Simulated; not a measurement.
Wanted: the native input for a run.

| Item | Value |
| --- | --- |
| Task | single point |
| Functional | PBE |
| Potentials or basis | built-in PAW |
| Cutoff | 420 eV (not typed: the program's choice for these potentials) |
| k mesh | 11 × 11 × 11 |
| Occupations | gaussian, width 0.02 eV |
| Spin | no spin polarisation |

Sc2BC2:

```
Sc C B
1.0
    -1.66295    1.66295    5.33705
     1.66295   -1.66295    5.33705
     1.66295    1.66295   -5.33705
Sc C B
2 2 1
Direct
  0.65241 0.65241 0.00000
  0.34759 0.34759 0.00000
  0.86184 0.86184 0.00000
  0.13816 0.13816 0.00000
  0.00000 0.00000 0.00000
```

One way to write it, as run:

input.yaml

```yaml
crystal:
  lattice:
    - [-1.66295, 1.66295, 5.33705]
    - [1.66295, -1.66295, 5.33705]
    - [1.66295, 1.66295, -5.33705]
  atoms:
    - { symbol: Sc, position: [0.65241, 0.65241, 0.0] }
    - { symbol: Sc, position: [0.34759, 0.34759, 0.0] }
    - { symbol: C, position: [0.86184, 0.86184, 0.0] }
    - { symbol: C, position: [0.13816, 0.13816, 0.0] }
    - { symbol: B, position: [0.0, 0.0, 0.0] }
hamiltonian:
  xc: pbe
  pseudopotentials: { kind: paw }
kpoints:
  mp_grid: { grid: [11, 11, 11] }
scf:
  occupations: { method: gaussian, width: 0.02 }
output:
  forces: true
  stress: true
  eigenvalues: true
```

Potentials or basis: built-in PAW.

Run with:

```console
$ dft run input.yaml --threads 2 --pin off --max-ram 5632MiB --backend cpu --events-out ev --progress --plain --runs-dir out
```

Results of the run:

| Property | Result |
| --- | --- |
| Pressure | 1.4 GPa |
| Largest force | 0.291 eV/Å |
| Band gap on the k mesh | none (metal or under the smearing width) |

Run time: 4.1 s on 2 threads of Arm Neoverse V1 (shared host), peak memory 0.42 GiB.
